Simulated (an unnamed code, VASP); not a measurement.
## One calculation of AlHO2, two programs

```
CELL_PARAMETERS angstrom
9.33600 0.00000 0.00000
0.00000 2.81800 0.00000
0.00000 0.00000 4.32800
ATOMIC_POSITIONS crystal
Al 0.85836 0.25000 0.04876
Al 0.14164 0.75000 0.95124
Al 0.64164 0.75000 0.54876
Al 0.35836 0.25000 0.45124
H 0.09448 0.25000 0.42135
H 0.90552 0.75000 0.57865
H 0.40552 0.75000 0.92135
H 0.59448 0.25000 0.07865
O 0.19595 0.25000 0.69937
O 0.80405 0.75000 0.30063
O 0.30405 0.75000 0.19937
O 0.69595 0.25000 0.80063
O 0.05487 0.25000 0.20092
O 0.94513 0.75000 0.79908
O 0.44513 0.75000 0.70092
O 0.55487 0.25000 0.29908
```

Alike in both runs: functional PBE; k mesh 3 × 7 × 5; occupations fermi-dirac, width 0.02 eV; no spin polarisation.

The unnamed code relaxed the structure, and its values are those at the end. VASP's run is a single point on that final structure, the one shown.

|  | VASP | unnamed code |
| --- | --- | --- |
| version | VASP 6.6.1 | unnamed code |
| potentials or method | VASP PAW PBE potentials, release 64 (Al, H, O) | plane-wave PAW, scalar-relativistic |
| plane-wave cutoff (eV) | 520 | 420 |
| valence electrons in the cell | 64 | 64 |

VASP gave:

- gap on the k mesh at the Fermi level (eV): 6.33
- pressure (GPa): 10.5
- rms of the force components (eV/Å): 0.027

**Question.** Estimate the unnamed code's values.

**Answer.** gap on the k mesh at the Fermi level (eV): 6.33; pressure (GPa): 10.6; rms of the force components (eV/Å): 0.003.

The unnamed code warned: «stress_scf_threshold_loose».

Caveats: an odd mesh through Γ misses points on the zone boundary, where band edges often lie.

Cost of the runs:

|  | unnamed code | VASP |
| --- | --- | --- |
| wall time | 52 s | not given |
| run on | 1 thread | 1 core |
| processor | Arm Neoverse V1 | Intel Xeon Platinum 8488C (Sapphire Rapids) |
| launch command | `dft run input.yaml --threads 1 --pin off --max-ram 2560MiB --backend cpu --events-out ev --progress --plain --runs-dir out` | `mpirun -np 1 vasp_std > vasp.out` |

Each time is that of a single run on a shared host, so it is rough. The unnamed code's time covers its whole relaxation, of 8 steps. The unnamed code was a development build.
